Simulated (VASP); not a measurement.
# HfSi (Pnma) in VASP: single point with PBE

Aim: the single point of HfSi with PBE.

All numbers are computed with VASP 6.6.1; they aren't measurements. Logs are shortened: lines on timing, memory, paths and dates and some standing lists are left out, and cuts for length are marked.

## 1. Starting point

The structure is orthorhombic, space group Pnma (No. 62). Conventional cell: a = 6.862 Å, b = 3.768 Å, c = 5.223 Å, α = 90.00°, β = 90.00°, γ = 90.00°. Hf (site symmetry m) has 7 Si at 2.70 to 2.88 Å as nearest neighbours. Si (site symmetry m) is surrounded by 2 Si at 2.45 Å and 5 Hf at 2.70 Å.

The cell comes from a database or a generator and needn't be the stable form of this composition.

## 2. Single point, PBE

Contents of INCAR:

```
SYSTEM = HfSi
ALGO     = Fast           ! electronic algorithm
EDIFF    = 1E-6           ! SCF threshold, eV
ENCUT    = 520            ! plane-wave cutoff, eV
GGA      = PE             ! functional
ISIF     = 2              ! what is computed and relaxed
ISMEAR   = 0              ! smearing method
LASPH    = .True.         ! aspherical terms in the spheres
LCHARG   = .False.        ! write CHGCAR
LREAL    = .False.        ! projectors in reciprocal space
LWAVE    = .False.        ! write WAVECAR
NBANDS   = 38             ! bands
NELM     = 100            ! most SCF steps
PREC     = Accurate       ! precision mode
SIGMA    = 0.1            ! smearing width, eV
```

Contents of KPOINTS:

```
k-points
0
Gamma
  4 6 4
  0 0 0
```

Contents of POSCAR:

```
HfSi
1.0
    6.8623964900      0.0000000000      0.0000000000
    0.0000000000      3.7682256600      0.0000000000
    0.0000000000      0.0000000000      5.2234471500
Hf Si
4 4
Direct
    0.6751441400      0.2500000000      0.3743924000
    0.3248558600      0.7500000000      0.6256076000
    0.8248558600      0.7500000000      0.8743924000
    0.1751441400      0.2500000000      0.1256076000
    0.5431242300      0.2500000000      0.8608704700
    0.4568757700      0.7500000000      0.1391295300
    0.9568757700      0.7500000000      0.3608704700
    0.0431242300      0.2500000000      0.6391295300
```

Potentials or basis: VASP PAW PBE potentials, release 64 (Hf_pv, Si).

Started as:

```sh
$ cat potpaw_PBE.64/Hf_pv/POTCAR potpaw_PBE.64/Si/POTCAR > POTCAR
$ mpirun -np 1 vasp_std > vasp.out
```

OUTCAR:

```text
SYSTEM = HfSi
   EDIFF = 1E-6
   ENCUT = 520
   GGA = PE
   ISIF = 2
   ISMEAR = 0
   LASPH = .True.
   LREAL = .False.
   NELM = 100
   PREC = Accurate

 ion  position               nearest neighbor table
   1  0.675  0.250  0.374-   5 2.70   7 2.70   7 2.70   6 2.70   6 2.70   5 2.83   8 2.88   2 3.32
                             2 3.32   3 3.38   3 3.38   3 3.38   3 3.38   4 3.67   4 3.67
   2  0.325  0.750  0.626-   6 2.70   8 2.70   8 2.70   5 2.70   5 2.70   6 2.83   7 2.88   1 3.32
                             1 3.32   4 3.38   4 3.38   4 3.38   4 3.38   3 3.67   3 3.67
   3  0.825  0.750  0.874-   7 2.70   5 2.70   5 2.70   8 2.70   8 2.70   7 2.83   6 2.88   4 3.32
                             4 3.32   1 3.38   1 3.38   1 3.38   1 3.38   2 3.67   2 3.67
   4  0.175  0.250  0.126-   8 2.70   6 2.70   6 2.70   7 2.70   7 2.70   8 2.83   5 2.88   3 3.32
                             3 3.32   2 3.38   2 3.38   2 3.38   2 3.38   1 3.67   1 3.67
   5  0.543  0.250  0.861-   6 2.45   6 2.45   1 2.70   3 2.70   3 2.70   2 2.70   2 2.70   1 2.83
                             4 2.88
   6  0.457  0.750  0.139-   5 2.45   5 2.45   2 2.70   4 2.70   4 2.70   1 2.70   1 2.70   2 2.83
                             3 2.88
   7  0.957  0.750  0.361-   8 2.45   8 2.45   3 2.70   1 2.70   1 2.70   4 2.70   4 2.70   3 2.83
                             2 2.88
   8  0.043  0.250  0.639-   7 2.45   7 2.45   4 2.70   2 2.70   2 2.70   3 2.70   3 2.70   4 2.83
                             1 2.88

  LATTYP: Found a simple orthorhombic cell.
 ALAT       =     3.7682256600
 B/A-ratio  =     1.3861821508
 C/A-ratio  =     1.8211214267

  Lattice vectors:

 A1 = (   0.0000000000,   3.7682256600,   0.0000000000)
 A2 = (   0.0000000000,   0.0000000000,   5.2234471500)
 A3 = (   6.8623964900,   0.0000000000,   0.0000000000)

Analysis of symmetry for initial positions (statically):
=====================================================================
 Subroutine PRICEL returns:
 Original cell was already a primitive cell.

 Routine SETGRP: Setting up the symmetry group for a
 simple orthorhombic supercell.

 Subroutine GETGRP returns: Found  8 space group operations
 (whereof  2 operations were pure point group operations)
 out of a pool of  8 trial point group operations.

The static configuration has the point symmetry S_2 .
 The point group associated with its full space group is D_2h.

Analysis of symmetry for dynamics (positions and initial velocities):
=====================================================================
 Subroutine PRICEL returns:
 Original cell was already a primitive cell.

 Routine SETGRP: Setting up the symmetry group for a
 simple orthorhombic supercell.

 Subroutine GETGRP returns: Found  8 space group operations
 (whereof  2 operations were pure point group operations)
 out of a pool of  8 trial point group operations.

The dynamic configuration has the point symmetry S_2 .
 The point group associated with its full space group is D_2h.

 Subroutine INISYM returns: Found  8 space group operations
 (whereof  2 operations are pure point group operations),
 and found     1 'primitive' translations

----------------------------------------------------------------------------------------

                                     Primitive cell

  volume of cell :     135.0734

  direct lattice vectors                    reciprocal lattice vectors
     6.862396490  0.000000000  0.000000000     0.145721688  0.000000000  0.000000000
     0.000000000  3.768225660  0.000000000     0.000000000  0.265376888  0.000000000
     0.000000000  0.000000000  5.223447150     0.000000000  0.000000000  0.191444456

  length of vectors
     6.862396490  3.768225660  5.223447150     0.145721688  0.265376888  0.191444456

  position of ions in fractional coordinates (direct lattice)
     0.675144140  0.250000000  0.374392400
     0.324855860  0.750000000  0.625607600
     0.824855860  0.750000000  0.874392400
     0.175144140  0.250000000  0.125607600
     0.543124230  0.250000000  0.860870470
     0.456875770  0.750000000  0.139129530
     0.956875770  0.750000000  0.360870470
     0.043124230  0.250000000  0.639129530

  ion indices of the primitive-cell ions
   primitive index   ion index
                 1           1
                 2           2
                 3           3
                 4           4
                 5           5
                 6           6
                 7           7
                 8           8

----------------------------------------------------------------------------------------

 KPOINTS: k-points

Automatic generation of k-mesh.
 Grid dimensions read from file:
 generate k-points for:    4    6    4

 Generating k-lattice:

  Cartesian coordinates                     Fractional coordinates (reciprocal lattice)
     0.036430422  0.000000000  0.000000000     0.250000000  0.000000000  0.000000000
     0.000000000  0.044229481  0.000000000     0.000000000  0.166666667  0.000000000
     0.000000000  0.000000000  0.047861114     0.000000000  0.000000000  0.250000000

  Length of vectors
     0.036430422  0.044229481  0.047861114

  Shift w.r.t. Gamma in fractional coordinates (k-lattice)
     0.000000000  0.000000000  0.000000000

 Subroutine IBZKPT returns following result:
 ===========================================

 Found     36 irreducible k-points:

 Following reciprocal coordinates:
            Coordinates               Weight
  0.000000  0.000000  0.000000      1.000000
  0.250000  0.000000  0.000000      2.000000
  0.500000  0.000000  0.000000      1.000000
  0.000000  0.166667  0.000000      2.000000
  0.250000  0.166667  0.000000      4.000000
  0.500000  0.166667  0.000000      2.000000
[... 16 lines left out ...]
  0.250000  0.500000  0.250000      4.000000
  0.500000  0.500000  0.250000      2.000000
 [... further k-points ...]
   k-points           NKPTS =     36   k-points in BZ     NKDIM =     36   number of bands    NBANDS=     38
   number of dos      NEDOS =    301   number of ions     NIONS =      8
   total plane-waves  NPLWV =  60480
   dimension x,y,z NGX =    54 NGY =   28 NGZ =   40
   dimension x,y,z NGXF=   108 NGYF=   56 NGZF=   80
   ions per type =               4   4
   NGX,Y,Z   is equivalent  to a cutoff of  13.08, 12.35, 12.73 a.u.
   NGXF,Y,Z  is equivalent  to a cutoff of  26.16, 24.71, 25.46 a.u.
 SYSTEM =  HfSi
   PREC   = accura    normal or accurate (medium, high low for compatibility)
   ISTART =      0    job   : 0-new  1-cont  2-samecut
   ICHARG =      2    charge: 1-file 2-atom 10-const
   ISPIN  =      1    spin polarized calculation?
   LNONCOLLINEAR =      F non collinear calculations
   LSORBIT =      F    spin-orbit coupling
   LASPH  =      T    aspherical Exc in radial PAW
   ENCUT  =  520.0 eV  38.22 Ry    6.18 a.u.  12.76  7.01  9.71*2*pi/ulx,y,z
   NELM   =    100;   NELMIN=  2; NELMDL= -5     # of ELM steps
   EDIFF  = 0.1E-05   stopping-criterion for ELM
   LREAL  =      F    real-space projection
   EDIFFG = 0.1E-04   stopping-criterion for IOM
   NSW    =      0    number of steps for IOM
   IBRION =     -1    ionic relax: 0-MD 1-quasi-New 2-CG
   NFREE  =      0    steps in history (QN), initial steepest desc. (CG)
   ISIF   =      2    stress and relaxation
   ISYM   =      2    0-nonsym 1-usesym 2-fastsym
   POTIM  = 0.5000    time-step for ionic-motion
   TEBEG  =    0.0;   TEEND  =   0.0 temperature during run
   PSTRESS=    0.0 pullay stress
   NELECT =      56.0000    total number of electrons
   NUPDOWN=      -1.0000    fix difference up-down
   EMIN   =  10.00;   EMAX   =-10.00  energy-range for DOS
   EFERMI =   0.00;   METHOD = LEGACY
   ISMEAR =     0;   SIGMA  =   0.10  broadening in eV -4-tet -1-fermi 0-gaus
   EFERMI_NEDOS =   21; number of points for ismear=-14 and -15
   IALGO  =     68    algorithm
   IMIX   =      4    mixing-type and parameters
     AMIX     =   0.40;   BMIX     =  1.00
     AMIX_MAG =   1.60;   BMIX_MAG =  1.00
  volume/ion in A,a.u.               =      16.88       113.94
  Fermi-wavevector in a.u.,A,eV,Ry     =   1.220715  2.306816 20.274648  1.490145
  Thomas-Fermi vector in A             =   2.355922
   LORBIT       =      0    0 simple, 1 ext, 2 COOP (PROOUT), +10 PAW based schemes
   GGA     = PE    functional components
   LHFCALC =     F    Hartree Fock is set to
   AEXX    =    0.0000 exact exchange contribution
   IVDW    =     0    specifies the selected vdW correction
   LEPSILON=     F    determine dielectric tensor
   LRPA    =     F    only Hartree local field effects (RPA)
 non-spin polarized calculation
 RMM-DIIS sequential band-by-band and
 Gauss-broadening in eV      SIGMA  =   0.10
  energy-cutoff  :      520.00
  volume of cell :      135.07
 maximum number of plane-waves:      3676
 NGX is ok and might be reduce to    54
   NGX = 25   NGY = 15   NGZ = 19

 number of electron      56.0000004 magnetization

 Free energy of the ion-electron system (eV)
  ---------------------------------------------------
  ext. energy  EPLUGINS =         0.00000000
  ---------------------------------------------------
  free energy    TOTEN  =       -67.94427253 eV

  energy without entropy =      -67.94014482  energy(sigma->0) =      -67.94220868

 E-fermi :   7.6219     XC(G=0): -11.5924

 val. band max:        7.5496426076   @ k =   0.0000   0.1667   0.2500
 cond. band min:       7.6369128873   @ k =   0.5000   0.0000   0.0000
 fundamental gap:      0.0872702797
 Fermi energy:         7.6219145209

 k-point     1 :       0.0000    0.0000    0.0000
  band No.  band energies     occupation
      1     -23.0941      2.00000
      2     -23.0927      2.00000
      3     -23.0483      2.00000
      4     -22.9817      2.00000
      5     -22.9740      2.00000
      6     -22.9546      2.00000
[... 30 lines left out ...]
     37      10.8696      0.00000
     38      11.3318      0.00000
[... 941 lines left out ...]
     37      11.3976      0.00000
     38      11.3976      0.00000

 [... further k-points ...]

------------------------ aborting loop because EDIFF is reached ----------------------------------------

  FORCE on cell =-STRESS in cart. coord.  units (eV):
  Direction    XX          YY          ZZ          XY          YZ          ZX
  --------------------------------------------------------------------------------------
  -------------------------------------------------------------------------------------
  Total        2.2000833      1.8938416      2.0365805      0.0000000      0.0000000      0.0000000
  in kB       26.0963519     22.4638561     24.1569583      0.0000000      0.0000000      0.0000000
  external PRESSURE =      24.2390555 kB  Pullay stress =       0.0000000 kB

 VOLUME and BASIS-vectors are now :
 -----------------------------------------------------------------------------
  energy-cutoff  :      520.00
  volume of cell :      135.07
      direct lattice vectors                 reciprocal lattice vectors
     6.862396490  0.000000000  0.000000000     0.145721688  0.000000000  0.000000000
     0.000000000  3.768225660  0.000000000     0.000000000  0.265376888  0.000000000
     0.000000000  0.000000000  5.223447150     0.000000000  0.000000000  0.191444456

 POSITION                                       TOTAL-FORCE (eV/Angst)
 -----------------------------------------------------------------------------------
      4.63311      0.94206      1.95562        -0.020042     -0.000000      0.033598
      2.22929      2.82617      3.26783         0.020042     -0.000000     -0.033598
      5.66049      2.82617      4.56734         0.020042     -0.000000      0.033598
      1.20191      0.94206      0.65610        -0.020042      0.000000     -0.033598
      3.72713      0.94206      4.49671         0.017789      0.000000     -0.095674
      3.13526      2.82617      0.72674        -0.017789      0.000000      0.095674
      6.56646      2.82617      1.88499        -0.017789      0.000000     -0.095674
      0.29594      0.94206      3.33846         0.017789      0.000000      0.095674
 -----------------------------------------------------------------------------------
    total drift:                                0.000000     -0.000000      0.000000

  FREE ENERGIE OF THE ION-ELECTRON SYSTEM (eV)
  ---------------------------------------------------
  free  energy   TOTEN  =       -67.9442725318 eV

  energy  without entropy=      -67.9401448206  energy(sigma->0) =      -67.94220868
```

Run time: 4.6 min. Hardware: 1 thread of Intel Xeon Platinum 8488C (Sapphire Rapids), shared host; peak memory 0.32 GiB.

Results:

* Free energy: -67.9443 eV
* Pressure: 2.4 GPa
* Largest force: 0.097 eV/Å
* Band gap on the k mesh: none (metal or under the smearing width)

Forces on the atoms (eV/Å):
```
Hf  -0.020  0.000  0.034
Hf   0.020  0.000 -0.034
Hf   0.020  0.000  0.034
Hf  -0.020  0.000 -0.034
Si   0.018  0.000 -0.096
Si  -0.018  0.000  0.096
Si  -0.018  0.000 -0.096
Si   0.018  0.000  0.096
```

Stress tensor (GPa, compression positive):
```
2.61 0.00 0.00
0.00 2.25 0.00
0.00 0.00 2.42
```
